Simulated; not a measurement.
Band structure of EuCd

```xyz
2
Lattice="3.9169 0.0000 0.0000 0.0000 3.9169 0.0000 0.0000 0.0000 3.9169" Properties=species:S:1:pos:R:3 pbc="T T T"
Eu    1.9584    1.9584    1.9584
Cd    0.0000    0.0000    0.0000
```

Atoms are numbered in the order listed.

The conventional cell has a = 3.917 Å, b = 3.917 Å, c = 3.917 Å, α = 90.00°, β = 90.00°, γ = 90.00°. Eu (atom 1) has 8 Cd at 3.39 Å as nearest neighbours. Cd (atom 2) is surrounded by 8 Eu at 3.39 Å.

The cell is the one relaxed in the Materials Project (mp-580236), not relaxed further here; entries there can be hypothetical.

Where the f shell is localised, expect the real compound to differ from this run without U.

The magnetic state is the one reached from the start moments; no search over orders was made, so it needn't be the ground state.

Spin–orbit coupling is left out, though it moves levels of the heavy atoms by tenths of an eV or more.

Level of theory: DFT, LDA, all-electron LAPW, scalar-relativistic.

Numerical set-up: a Γ-centred 11×11×11 k mesh, Fermi–Dirac smearing of 0.05 eV, basis error target 0.25 meV/atom, spin-polarised from start moments Eu1 7 μB, ending with a cell moment of 7.04 μB.

Points in fractions of the reciprocal vectors of this cell: Γ (0, 0, 0), X (0, 0.5, 0), M (0.5, 0.5, 0), R (0.5, 0.5, 0.5). The path joins them by straight lines in the order Γ–X–M–Γ–R–X–R–M; legs that retrace an earlier one aren't tabulated. Energies are in eV from the Fermi level.

**Question.** List the spin-up levels at M between -14 and 3 eV.

**Answer.** -8.61, -8.50 (×3), -8.26, -3.48, -0.57 (×2), -0.39, -0.37 (×2), -0.27, -0.27, 0.27 (×2), 0.45.

**Question.** List the spin-down levels at R between -14 and 3 eV.

**Answer.** -8.48 (×3), -8.25 (×2), -0.98 (×3), -0.76.

**Question.** List the spin-up levels at R between -14 and 3 eV.

**Answer.** -8.51 (×3), -8.25 (×2), -1.35 (×3), -1.29, -0.36 (×3), -0.28 (×3), 0.37.

**Question.** What is the band gap?

**Answer.** none: bands cross the Fermi level, a metal.

Cost: the run behind this (2 atoms in its input) needed 99 s (wall time) on one thread (processor not recorded). The program was a development build.
